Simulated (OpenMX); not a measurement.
# CaTiF6 in OpenMX: the effect of dispersion

The system is CaTiF6.

```
Ca Ti F
1.0
     2.88550    1.66594    4.71200
    -2.88550    1.66594    4.71200
     0.00000   -3.33189    4.71200
Ca Ti F
1 1 6
Direct
  0.60527 0.56691 0.48924
  0.99599 0.07417 0.92609
  0.20076 0.68265 0.20573
  0.14871 0.25853 0.83804
  0.78981 0.17381 0.21756
  0.83503 0.31322 0.71586
  0.18626 0.68289 0.83472
  0.73817 0.74782 0.27276
```

Alike in all runs:

| Item | Value |
| --- | --- |
| Program | OpenMX 3.8.5 |
| Task | single point |
| Functional | PBE |
| Potentials or basis | OpenMX 2013 PBE set, Ca9.0-s3p2d1, Ti7.0-s3p2d2, F6.0-s2p2d1, grid cutoff 400 Ry |
| k mesh | 5 × 5 × 5 |
| Occupations | fermi-dirac, width 0.05 eV |
| Spin | no spin polarisation |

| dispersion | pressure (GPa) | largest force (eV/Å) |
| --- | --- | --- |
| none | ? | ? |
| D3 | 53.8 | 49.27 |
| D3(BJ) | 53.6 | 49.28 |
| D4 | 53.8 | 49.26 |

What does the run with dispersion none give?

Pressure 54.6 GPa; largest force 49.28 eV/Å.

Caveats: the pressure on the cell as given is tens of GPa; the basis of atomic orbitals isn't converged, which shifts pressures, moduli and gaps; forces of over 1 eV/Å show positions far from the minimum, so gaps and moduli don't describe the material at rest.

Wall times with 8 atoms in the input: PBE+D4 single point, 3.1 min; PBE+D3(BJ) single point, 3.2 min; PBE single point, 3.2 min; PBE+D3 single point, 3.3 min. They ran on one thread of Arm Neoverse V2. Each time covers all that its run computed. The hosts were shared, so the times are rough.
